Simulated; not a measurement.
# ZnO (zincite) under changes of volume

One of the cells (11.900 Å³/atom); the others are scaled copies at fixed shape and fractional positions:

```
Zn O
1.0
     3.24931    0.00000    0.00000
    -1.62465    2.81398    0.00000
     0.00000    0.00000    5.20571
Zn O
2 2
Direct
  0.66667 0.33333 0.00000
  0.33333 0.66667 0.50000
  0.33333 0.66667 0.87901
  0.66667 0.33333 0.37901
```

| Property | Result |
| --- | --- |
| Program | unnamed code |
| Functional | r2SCAN |
| Potentials or basis | all-electron LAPW, scalar-relativistic |
| Cutoff | 397 eV (chosen from the basis error) |
| Basis error allowed | 0.002 eV/atom |
| k mesh | 9 × 9 × 5 |
| Occupations | fermi-dirac, width 0.05 eV |
| Spin | no spin polarisation |

```tsv
volume (Å³/atom)	energy over the lowest point (meV/atom)	pressure (GPa)	gap on the mesh (eV)	largest force (eV/Å)
11.186	16.76	9.2	1.35	0.094
11.424	5.98	5.4	1.32	0.085
11.662	0.58	2.0	1.29	0.077
11.900	0.00	-1.1	1.26	0.070
12.138	3.75	-3.9	1.22	0.063
12.376	?	?	?	?
12.614	22.45	-8.5	1.16	0.050
```

Q: What does the run at 12.376 Å³/atom give?

A: Energy over the lowest point 11.35 meV/atom; pressure -6.3 GPa; gap on the mesh 1.19 eV; largest force 0.056 eV/Å.

Worked out: A Birch-Murnaghan fit of order 3 (a polynomial in V^(-2/3)) to the other rows has its minimum at 11.81 Å³/atom with B0 = V·E''(V) = 150 GPa and B' = 4.4 at fixed shape and positions, which overstates the stiffness. It gives 11.36 meV/atom at 12.376 Å³/atom, against the run's 11.35, and -dE/dV = -6.3 GPa, against -6.3. A straight line through the other rows of the gap, of slope -1.6 eV per unit of ln V (its deformation potential), gives 1.19 eV, against the run's 1.19.

Energies are extrapolated to zero smearing.

Time and hardware: 7 timed runs behind this (r2SCAN single point; inputs of 4 atoms) needed 14 to 17 s of wall time each (median 16 s), on 2 threads of Intel Xeon 6975P-C (Granite Rapids). Launch command: `dft run input.yaml --threads 2 --pin off --max-ram 6144MiB --backend cpu --events-out ev --progress --plain --runs-dir out`. The hosts were shared, so the times are rough. The program was a development build.
